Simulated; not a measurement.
## Straining CsI

The calculation used DFT PBEsol, scalar-relativistic, plane waves, PAW. (420 eV cutoff, 4×4×4 k-mesh, Gaussian smearing of 0.02 eV, no spin polarisation)

Reference structure (relaxed):

```xyz
4
Lattice="3.8188 3.8188 0.0000 -3.8188 3.8188 0.0000 0.0000 0.0000 7.6376" Properties=species:S:1:pos:R:3 pbc="T T T"
Cs    0.0000    0.0000    0.0000
Cs    0.0000    3.8188    3.8188
I     0.0000    3.8188    0.0000
I     0.0000    0.0000    3.8188
```

Deformation: shear that moves c along a by the strain times its height over the a-b plane, the cell held and the atoms relaxed, all within the symmetry that the strain leaves. Energies are extrapolated to zero smearing. Gaps are Kohn–Sham gaps over the whole zone.

Spin-orbit coupling is left out, which matters for the bands and energies of heavy elements.

| strain (%) | ΔE (meV/atom) | a (Å) | b (Å) | c (Å) | gap (eV) |
| --- | --- | --- | --- | --- | --- |
| +0.0 | 0.0 | 5.401 | 5.401 | 7.638 | 3.91 |
| +1.0 | 0.0 | 5.401 | 5.401 | 7.638 | 3.91 |
| +2.0 | 0.1 | 5.401 | 5.401 | 7.639 | 3.90 |
| +3.0 | 0.3 | 5.401 | 5.401 | 7.641 | 3.89 |
| +4.0 | 0.6 | 5.401 | 5.401 | 7.644 | 3.88 |
| +6.0 | 1.3 | 5.401 | 5.401 | 7.651 | 3.86 |

Q: What stiffness (1/V) d²E/dε² at zero strain does a cubic fit over all points give?

A: A cubic fit gives (1/V) d²E/dε² = 2 GPa at zero strain (the shear constant for this plane and direction).

This rock-salt form isn't the usual stable structure of the compound.

Timing: 12 of the runs behind this (inputs of 4 atoms) needed 5.9 to 68 s of wall time each (median 19 s), on one thread (processor not recorded). The program was a development build.
